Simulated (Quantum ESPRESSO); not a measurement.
# TiO (P-6m2) in Quantum ESPRESSO: a series of runs

The runs below take TiO through phonons, with LDA.

Everything below comes from runs of Quantum ESPRESSO 7.5. Logs are shortened: lines on timing, memory, paths and dates and some standing lists are left out, and cuts for length are marked.

## Step 1: Starting point

Symmetry: P-6m2, No. 187, hexagonal system. Conventional cell: a = 3.031 Å, b = 3.031 Å, c = 3.238 Å, α = 90.00°, β = 90.00°, γ = 120.00°. Ti (site symmetry -6m2) has 6 O at 2.38 Å as nearest neighbours. O (site symmetry -6m2) has 6 Ti at 2.38 Å as nearest neighbours.

## Step 2: Phonons, LDA

Contents of pw.in:

```
&CONTROL
  calculation = 'scf'
  prefix = 'pwscf'
  outdir = './tmp'
  pseudo_dir = './pseudo'
  tprnfor = .true.
  tstress = .true.
  disk_io = 'low'
/
&SYSTEM
  ibrav = 0
  celldm(1) = 8
  nat = 2
  ntyp = 2
  ecutwfc = 84
  nbnd = 15
  occupations = 'smearing'
  smearing = 'mv'
  degauss = 0.01469973
/
&ELECTRONS
  conv_thr = 4d-10
  electron_maxstep = 120
  mixing_beta = 0.5
/
ATOMIC_SPECIES
Ti    47.8670 Ti.upf
O     15.9990 O.upf
CELL_PARAMETERS alat
  0.7159699854676   0.0000000000000   0.0000000000000
 -0.3579849927338   0.6200481957690   0.0000000000000
  0.0000000000000   0.0000000000000   0.7647957842126
ATOMIC_POSITIONS crystal
Ti     0.6666666667    0.3333333333    0.0000000000
O      0.0000000000    0.0000000000    0.5000000000
K_POINTS automatic
8 8 7 0 0 0
```

Contents of relax.in:

```
&CONTROL
  calculation = 'vc-relax'
  prefix = 'pwscf'
  outdir = './tmp'
  pseudo_dir = './pseudo'
  tprnfor = .true.
  tstress = .true.
  disk_io = 'low'
  nstep = 40
  forc_conv_thr = 0.0001
  etot_conv_thr = 1d-06
/
&SYSTEM
  ibrav = 0
  celldm(1) = 8
  nat = 2
  ntyp = 2
  ecutwfc = 84
  nbnd = 15
  occupations = 'smearing'
  smearing = 'mv'
  degauss = 0.01469973
/
&ELECTRONS
  conv_thr = 4d-10
  electron_maxstep = 120
  mixing_beta = 0.5
/
&IONS
  ion_dynamics = 'bfgs'
/
&CELL
  cell_dynamics = 'bfgs'
  press = 0
  press_conv_thr = 0.2
/
ATOMIC_SPECIES
Ti    47.8670 Ti.upf
O     15.9990 O.upf
CELL_PARAMETERS alat
  0.7159699854716  -0.0000000000000   0.0000000000000
 -0.3579849927358   0.6200481957656   0.0000000000000
  0.0000000000000   0.0000000000000   0.7647957842126
ATOMIC_POSITIONS crystal
Ti     0.6666666667    0.3333333333    0.0000000000
O      0.0000000000    0.0000000000    0.5000000000
K_POINTS automatic
8 8 7 0 0 0
```

Contents of scf2.in:

```
&CONTROL
  calculation = 'scf'
  prefix = 'pwscf'
  outdir = './tmp'
  pseudo_dir = './pseudo'
  tprnfor = .true.
  tstress = .true.
  disk_io = 'low'
/
&SYSTEM
  ibrav = 0
  celldm(1) = 8
  nat = 2
  ntyp = 2
  ecutwfc = 84
  nbnd = 15
  occupations = 'smearing'
  smearing = 'mv'
  degauss = 0.01469973
/
&ELECTRONS
  conv_thr = 1d-13
  electron_maxstep = 120
  mixing_beta = 0.5
  startingpot = 'file'
  startingwfc = 'file'
/
ATOMIC_SPECIES
Ti    47.8670 Ti.upf
O     15.9990 O.upf
CELL_PARAMETERS alat
  0.6526132048207   0.0000000000000   0.0000000000000
 -0.3263066024103   0.5651796142199   0.0000000000000
  0.0000000000000   0.0000000000000   0.6525279042360
ATOMIC_POSITIONS crystal
Ti     0.6666666667    0.3333333333    0.0000000000
O      0.0000000000    0.0000000000    0.5000000000
K_POINTS automatic
8 8 7 0 0 0
```

Contents of ph.in:

```
phonons of TiO
&INPUTPH
  prefix = 'pwscf'
  outdir = './tmp'
  tr2_ph = 1d-18
  fildyn = 'dyn'
  niter_ph = 90
  alpha_mix(1) = 0.4
/
0.0000000000 0.0000000000 0.0000000000
```

Contents of dynmat.in:

```
&INPUT
  fildyn = 'dyn'
  asr = 'crystal'
  filout = 'dynmat.disp'
  fileig = 'dynmat.eig'
/
```

Potentials or basis: PseudoDojo 0.4.1 SR LDA standard.

The run is started by

```console
> OMP_NUM_THREADS=1 pw.x -in pw.in > pw.out
> OMP_NUM_THREADS=1 pw.x -in relax.in > relax.out
> OMP_NUM_THREADS=1 pw.x -in scf2.in > scf2.out
> OMP_NUM_THREADS=1 ph.x -in ph.in > ph.out
> OMP_NUM_THREADS=1 dynmat.x -in dynmat.in > dynmat.out
```

pw.out:

```text
This program is part of the open-source Quantum ESPRESSO suite
     for quantum simulation of materials; please cite
[... 9 lines left out ...]
     --------------------
     sticks:   dense  smooth     PW     G-vecs:    dense   smooth      PW
     Sum         757     757    223                18071    18071    2893

     Using Slab Decomposition

     bravais-lattice index     =            0
     lattice parameter (alat)  =       8.0000  a.u.
     unit-cell volume          =     173.8344 (a.u.)^3
     number of atoms/cell      =            2
     number of atomic types    =            2
     number of electrons       =        18.00
     number of Kohn-Sham states=           15
     kinetic-energy cutoff     =      84.0000  Ry
     charge density cutoff     =     336.0000  Ry
     scf convergence threshold =      4.0E-10
     mixing beta               =       0.5000
     number of iterations used =            8  plain     mixing
     Exchange-correlation= SLA  PW   NOGX NOGC
                           (   1   4   0   0   0   0   0)

     celldm(1)=   8.000000  celldm(2)=   0.000000  celldm(3)=   0.000000
     celldm(4)=   0.000000  celldm(5)=   0.000000  celldm(6)=   0.000000

     crystal axes: (cart. coord. in units of alat)
               a(1) = (   0.715970   0.000000   0.000000 )
               a(2) = (  -0.357985   0.620048   0.000000 )
               a(3) = (   0.000000   0.000000   0.764796 )

     reciprocal axes: (cart. coord. in units 2 pi/alat)
               b(1) = (  1.396707  0.806389 -0.000000 )
               b(2) = (  0.000000  1.612778  0.000000 )
               b(3) = (  0.000000 -0.000000  1.307539 )

     PseudoPot. # 1 for Ti read from file:
     Ti.upf
     Pseudo is Norm-conserving + core correction, Zval = 12.0
     Generated using ONCVPSP code by D. R. Hamann
     Using radial grid of 1568 points,  6 beta functions with:
                l(1) =   0
                l(2) =   0
                l(3) =   1
                l(4) =   1
                l(5) =   2
                l(6) =   2

     PseudoPot. # 2 for O  read from file:
     O.upf
     Pseudo is Norm-conserving + core correction, Zval =  6.0
     Generated using ONCVPSP code by D. R. Hamann
     Using radial grid of  926 points,  5 beta functions with:
                l(1) =   0
                l(2) =   0
                l(3) =   1
                l(4) =   1
                l(5) =   2

     atomic species   valence    mass     pseudopotential
     Ti               12.00    47.86700     Ti( 1.00)
     O                 6.00    15.99900     O ( 1.00)

     12 Sym. Ops. (no inversion) found

   Cartesian axes

     site n.     atom                  positions (alat units)
         1        Ti     tau(   1) = (   0.3579850   0.2066827   0.0000000  )
         2        O      tau(   2) = (   0.0000000   0.0000000   0.3823979  )

     number of k points=    40  Marzari-Vanderbilt smearing, width (Ry)=  0.0147
                       cart. coord. in units 2pi/alat
        k(    1) = (   0.0000000   0.0000000   0.0000000), wk =   0.0044643
        k(    2) = (   0.0000000   0.0000000   0.1867912), wk =   0.0089286
        k(    3) = (   0.0000000   0.0000000   0.3735825), wk =   0.0089286
        k(    4) = (   0.0000000   0.0000000   0.5603737), wk =   0.0089286
        k(    5) = (   0.0000000   0.2015972   0.0000000), wk =   0.0267857
        k(    6) = (   0.0000000   0.2015972   0.1867912), wk =   0.0535714
[... 32 lines left out ...]
        k(   39) = (   0.3491766   0.8063889   0.3735825), wk =   0.0535714
        k(   40) = (   0.3491766   0.8063889   0.5603737), wk =   0.0535714

     Dense  grid:    18071 G-vectors     FFT dimensions: (  36,  36,  36)

     Initial potential from superposition of free atoms

     starting charge      17.9986, renormalised to      18.0000
     Starting wfcs are   14 randomized atomic wfcs +    1 random wfcs

     Self-consistent Calculation

     iteration #  1     ecut=    84.00 Ry     beta= 0.50
     Davidson diagonalization with overlap
     ethr =  1.00E-02,  avg # of iterations =  3.2

     WARNING: integrated charge=    18.00383673, expected=    18.00000000

     total energy              =    -151.65852205 Ry
     estimated scf accuracy    <       0.38919579 Ry

     iteration #  2     ecut=    84.00 Ry     beta= 0.50
     Davidson diagonalization with overlap
     ethr =  2.16E-03,  avg # of iterations =  2.0

     WARNING: integrated charge=    18.00310150, expected=    18.00000000

     total energy              =    -151.65796875 Ry
     estimated scf accuracy    <       0.98881518 Ry

     iteration #  3     ecut=    84.00 Ry     beta= 0.50
     Davidson diagonalization with overlap
     ethr =  2.16E-03,  avg # of iterations =  1.9

     WARNING: integrated charge=    18.00533804, expected=    18.00000000

     total energy              =    -151.82646655 Ry
     estimated scf accuracy    <       0.02160473 Ry

     iteration #  4     ecut=    84.00 Ry     beta= 0.50
     Davidson diagonalization with overlap
     ethr =  1.20E-04,  avg # of iterations =  1.5
[... 33 lines left out ...]
     iteration #  8     ecut=    84.00 Ry     beta= 0.50
     Davidson diagonalization with overlap
     ethr =  8.55E-10,  avg # of iterations =  2.1

     WARNING: integrated charge=    18.00797992, expected=    18.00000000

     total energy              =    -151.82844078 Ry
     estimated scf accuracy    <       0.00000005 Ry

     iteration #  9     ecut=    84.00 Ry     beta= 0.50
     Davidson diagonalization with overlap
     ethr =  2.90E-10,  avg # of iterations =  1.1

     WARNING: integrated charge=    18.00798370, expected=    18.00000000

     total energy              =    -151.82843817 Ry
     estimated scf accuracy    <          5.1E-09 Ry

     iteration # 10     ecut=    84.00 Ry     beta= 0.50
     Davidson diagonalization with overlap
     ethr =  2.85E-11,  avg # of iterations =  2.0

     End of self-consistent calculation

          k = 0.0000 0.0000 0.0000 (  2255 PWs)   bands (ev):

   -45.9355 -22.5366 -22.2047 -22.2047  -7.8590   7.0055   7.6400   7.6400
     9.1534  12.0476  12.4905  12.4905  12.8893  12.8893  23.8298

          k = 0.0000 0.0000 0.1868 (  2244 PWs)   bands (ev):

   -45.9332 -22.5684 -22.2026 -22.2026  -7.7633   6.1562   7.6837   7.6837
     9.8728  12.1623  12.1623  12.5715  13.0657  13.0657  22.7445

          k = 0.0000 0.0000 0.3736 (  2280 PWs)   bands (ev):

   -45.9279 -22.6391 -22.1980 -22.1980  -7.5413   4.9543   7.7794   7.7794
    10.8419  11.7778  11.7778  13.1012  13.1012  13.9404  20.4632

          k = 0.0000 0.0000 0.5604 (  2298 PWs)   bands (ev):

   -45.9236 -22.6951 -22.1942 -22.1942  -7.3552   4.2198   7.8526   7.8526
    11.4688  11.5935  11.5935  13.0014  13.0014  15.7975  18.0401

          k = 0.0000 0.2016 0.0000 (  2261 PWs)   bands (ev):

   -45.9280 -22.5291 -22.2599 -22.2170  -7.7489   6.9082   7.0049   7.6489
     9.4499  12.1849  12.6171  12.8064  12.8365  12.9810  23.7969

          k = 0.0000 0.2016 0.1868 (  2256 PWs)   bands (ev):

   -45.9257 -22.5600 -22.2570 -22.2148  -7.6655   6.1703   7.1366   7.6628
     9.9934  12.1047  12.2654  12.6692  13.0967  13.5677  22.7744
[... 31 lines left out ...]
          k = 0.0000 0.6048 0.0000 (  2260 PWs)   bands (ev):

   -45.8918 -22.5195 -22.4930 -22.2757  -7.1914   5.0114   6.5025   7.6339
     9.9852  12.5613  12.5900  13.2498  13.4443  15.1537  21.1016

          k = 0.0000 0.6048 0.1868 (  2260 PWs)   bands (ev):

   -45.8896 -22.5217 -22.5110 -22.2731  -7.1713   5.0911   6.3096   7.5064
    10.1558  12.3949  12.7270  13.1860  13.4980  15.7140  21.0563

          k = 0.0000 0.6048 0.3736 (  2255 PWs)   bands (ev):

   -45.8848 -22.5770 -22.5007 -22.2674  -7.1269   5.2347   5.9650   7.2428
    10.4443  12.2764  13.0152  13.1369  13.6176  16.6650  20.9694

          k = 0.0000 0.6048 0.5604 (  2267 PWs)   bands (ev):

   -45.8809 -22.6225 -22.4909 -22.2628  -7.0919   5.2714   5.7973   7.0496
    10.6104  12.3742  13.0945  13.2354  13.7083  17.2795  20.8080

          k = 0.0000-0.8064 0.0000 (  2242 PWs)   bands (ev):

   -45.8842 -22.5721 -22.4855 -22.2877  -7.0693   4.6883   6.4291   7.6207
     9.8619  12.5406  12.9670  13.2718  13.6673  15.8911  19.8864

          k = 0.0000-0.8064 0.1868 (  2256 PWs)   bands (ev):

   -45.8821 -22.5659 -22.5103 -22.2851  -7.0634   4.7757   6.2884   7.4657
    10.0546  12.5121  12.7683  13.5146  13.6874  16.3717  19.8204

          k = 0.0000-0.8064 0.3736 (  2256 PWs)   bands (ev):

   -45.8774 -22.5662 -22.5515 -22.2792  -7.0513   4.9901   5.9745   7.1543
    10.4175  12.2800  13.2501  13.5064  13.7369  17.1685  19.9331

          k = 0.0000-0.8064 0.5604 (  2264 PWs)   bands (ev):

   -45.8735 -22.6100 -22.5407 -22.2744  -7.0424   5.2718   5.6160   6.9321
    10.6708  12.3800  13.3919  13.5972  13.8017  17.4815  20.7163

          k = 0.1746 0.3024 0.0000 (  2259 PWs)   bands (ev):

   -45.9153 -22.5164 -22.3467 -22.2440  -7.5573   6.2295   6.7561   7.5745
     9.9149  11.8935  12.6735  12.9174  13.1810  13.7149  23.4999

          k = 0.1746 0.3024 0.1868 (  2270 PWs)   bands (ev):

   -45.9130 -22.5456 -22.3428 -22.2416  -7.4954   6.1007   6.4944   7.5498
    10.2421  11.8806  12.5314  12.7924  13.1699  14.4044  22.9164

          k = 0.1746 0.3024 0.3736 (  2257 PWs)   bands (ev):

   -45.9079 -22.6103 -22.3343 -22.2363  -7.3538   5.3222   6.6631   7.4728
    10.6676  11.8976  12.3875  12.6953  13.3396  15.5554  21.0322

          k = 0.1746 0.3024 0.5604 (  2273 PWs)   bands (ev):

   -45.9038 -22.6615 -22.3277 -22.2320  -7.2377   4.7757   6.8429   7.4148
    10.7607  12.1288  12.4521  12.5565  13.3616  16.8550  19.2317

          k = 0.1746 0.5040 0.0000 (  2252 PWs)   bands (ev):

   -45.8971 -22.4983 -22.4629 -22.2870  -7.2775   5.4044   6.5689   7.3707
    10.3585  11.8481  12.4059  13.3042  13.4391  15.0617  22.1650

          k = 0.1746 0.5040 0.1868 (  2255 PWs)   bands (ev):
[... 54 lines left out ...]
          k = 0.3492 0.8064 0.0000 (  2256 PWs)   bands (ev):

   -45.8789 -22.5057 -22.4802 -22.4027  -6.9901   5.2670   6.3263   6.4482
    11.1168  11.8094  12.2648  12.6389  13.9314  18.5437  20.2531

          k = 0.3492 0.8064 0.1868 (  2252 PWs)   bands (ev):

   -45.8768 -22.5045 -22.5000 -22.3988  -6.9924   5.3694   6.2377   6.2842
    11.0347  12.2484  12.3704  12.7360  13.8205  18.6366  20.2581

          k = 0.3492 0.8064 0.3736 (  2267 PWs)   bands (ev):

   -45.8721 -22.5583 -22.4878 -22.3902  -6.9977   5.4322   5.8870   6.3185
    11.0512  12.5144  12.8567  13.1605  13.6923  18.5600  20.2829

          k = 0.3492 0.8064 0.5604 (  2265 PWs)   bands (ev):

   -45.8683 -22.6012 -22.4779 -22.3832  -7.0025   5.3625   5.5793   6.5649
    11.1092  12.5198  13.1481  13.6640  13.7788  18.2710  20.4021

     the Fermi energy is    11.4982 ev

     WARNING: integrated charge=    18.00798364, expected=    18.00000000

!    total energy              =    -151.82843734 Ry
     estimated scf accuracy    <          3.2E-10 Ry
     smearing contrib. (-TS)   =       0.00020403 Ry
     internal energy E=F+TS    =    -151.82864137 Ry

     The total energy is F=E-TS. E is the sum of the following terms:
     one-electron contribution =     -46.42514649 Ry
     hartree contribution      =      30.71097473 Ry
     xc contribution           =     -25.26599643 Ry
     ewald contribution        =    -110.84847317 Ry

     convergence has been achieved in  10 iterations

     Forces acting on atoms (cartesian axes, Ry/au):

     atom    1 type  1   force =     0.00000000    0.00000000    0.00000000
     atom    2 type  2   force =    -0.00000000   -0.00000000    0.00000000

     Total force =     0.000000     Total SCF correction =     0.000000

     Computing stress (Cartesian axis) and pressure

          total   stress  (Ry/bohr**3)                   (kbar)     P=     -445.24
  -0.00254511  -0.00000000   0.00000000         -374.40       -0.00        0.00
  -0.00000000  -0.00254511   0.00000000           -0.00     -374.40        0.00
   0.00000000   0.00000000  -0.00398986            0.00        0.00     -586.93

=------------------------------------------------------------------------------=
   JOB DONE.
=------------------------------------------------------------------------------=
```

Run time: 2.3 min. Hardware: 1 thread of AMD EPYC 9R45 (Zen 5), shared host; peak memory 0.07 GiB.

What came out:

* Free energy: -2067.3656 eV
* Relaxed volume: 9.13 Å³/atom
* Relaxed cell: a = 2.763 Å, b = 2.763 Å, c = 2.762 Å, α = 90.00°, β = 90.00°, γ = 120.00°
* Space group after relaxing (to 0.05 Å): P-6m2 (No. 187)
* Pressure after relaxing: 0.0 GPa
* Band gap on the k mesh: none (metal or under the smearing width)
* Highest phonon frequency at Γ: 548 cm⁻¹

The path:
```
step  energy change (eV)  largest force (eV/Å)  pressure (GPa)  volume (Å³)
   1              0.0000                0.0000          -44.52        25.76
   2             -1.4461                0.0000          -24.27        20.33
   3             -1.3521                0.0000           45.74        16.17
   4             -1.6333                0.0000           -2.44        18.41
   5             -1.6350                0.0000            0.68        18.22
   6             -1.6350                0.0000            0.04        18.26
   7             -1.6350                0.0000            0.00        18.26
   8             -1.6350                0.0000            0.00        18.26
```

Final structure:
```cif
data_structure
_symmetry_space_group_name_H-M 'P 1'
_symmetry_Int_Tables_number 1
_cell_length_a 2.7628
_cell_length_b 2.7628
_cell_length_c 2.7624
_cell_angle_alpha 90.000
_cell_angle_beta 90.000
_cell_angle_gamma 120.000
_cell_volume 18.26
loop_
_atom_site_label
_atom_site_type_symbol
_atom_site_fract_x
_atom_site_fract_y
_atom_site_fract_z
_atom_site_occupancy
Ti1 Ti 0.66667 0.33333 0.00000 1
O1 O 0.00000 0.00000 0.50000 1
```

Phonon frequencies in cm⁻¹ (negative: imaginary):
| q point | frequencies |
| --- | --- |
| (0.000, 0.000, 0.000) | -3 1 1 488 488 548 |

Optical modes at Γ, degenerate ones joined:
```csv
cm⁻¹,components,symmetry,active in
488,2,E',IR and Raman
548,1,A''2,IR
```

Caveat: the mesh is thin for the phonons of a metal; the volume moved by over 15 % at a fixed basis, so the end points are rough; semilocal functionals often make such compounds metallic where correlation or magnetic order opens a gap, which also shifts bond lengths.

(Part 1 of 4 ends here.)
